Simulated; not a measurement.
GaP: from supercell energies to defect levels (Cd on the Ga site)

Computed with an electronic-structure code, DFT PBE, scalar-relativistic, plane waves, PAW. Run with 420 eV cutoff, 2×2×2 k-mesh, Gaussian smearing of 0.01 eV, collinear spin in charge 0 alone.

Host crystal, relaxed:

```
CELL_PARAMETERS angstrom
0.00000 2.75256 2.75256
2.75256 0.00000 2.75256
2.75256 2.75256 0.00000
ATOMIC_POSITIONS crystal
Ga 0.00000 0.00000 0.00000
P 0.75000 0.75000 0.75000
```

The Cd on the Ga site was set at (0.000, 0.000, 0.000) of the host cell, in a supercell of 16 sites (334 Å³), relaxed at fixed cell in each charge q, from a start with the atoms near it displaced at random. The host's Kohn–Sham gap is 1.58 eV and its static dielectric constant 12.9 (mean). For each charge: the supercell's free energy over the neutral one with q electrons exchanged at the valence band top, F(q) − F(0) + qE_v; the image-charge term; and the term that aligns the potential far from the defect with the host's.

| q | F(q) − F(0) + qE_v (eV) | image charge (eV) | alignment (eV) |
| --- | --- | --- | --- |
| 0 | 0.000 | 0.000 | 0.000 |
| -1 | 0.688 | 0.233 | -0.356 |

**Question.** Add the terms and find the levels between neighbouring charges, ε(q/q′) = [A(q′) − A(q)]/(q − q′), with and without the two corrections.

**Answer.** A(q): 0.000 eV for 0, 0.566 eV for -1.
```csv
level,corrected (eV over E_v),uncorrected (eV)
(0/-1),0.57,0.69
```

As a check, a point charge in a simple cubic cell of this volume has q²αe²/(2εL) = 0.229 q² eV (e² = 14.40 eV Å, α = 2.837, L = 6.94 Å); the shape of the real cell can change it somewhat. The term grows as q², so it pushes donor levels down and acceptor levels up. The program doubts the alignment for q = -1, so levels beside it are uncertain by about that term.

**Question.** Which of these charges is lowest with the Fermi level at the valence band top, at mid-gap and at the conduction band bottom?

**Answer.** The line A(q) + qE_F that lies lowest gives the charge: 0 at E_F = 0.00 eV, -1 at E_F = 0.79 eV, -1 at E_F = 1.58 eV. In charge 0 the cell has partly filled levels, from a carrier spread over the host's bands, a defect level that the small cell broadens into a band, or a degenerate defect level, so the levels beside it are doubtful. Charges beyond those computed could lie lower near the band edges.

**Question.** The neutral defect forms at 1.45 eV with atoms taken from and returned to the elements. What are the formation energies at those three Fermi levels, and what share of sites would hold the defect at 1200 K with E_F at mid-gap, if the host still stood at that temperature?

**Answer.** E_f = E_f(0) + A(q) + qE_F = 1.45, 1.22, 0.43 eV. In the dilute limit the share is exp(−E_f/k_BT) = exp(−1.224/0.1034) = 7.2×10⁻⁶, leaving out degeneracy and vibrational entropy. Both elements stand at their elemental potentials, a limit that the host or competing compounds often put out of reach. The small cell and the narrow Kohn–Sham gap leave errors of tenths of an eV or more, which change the share by orders of magnitude.

Cost: 3 runs of about 7.3 core-minutes in all, on Intel Xeon Processor @ 2.70GHz (shared hosts).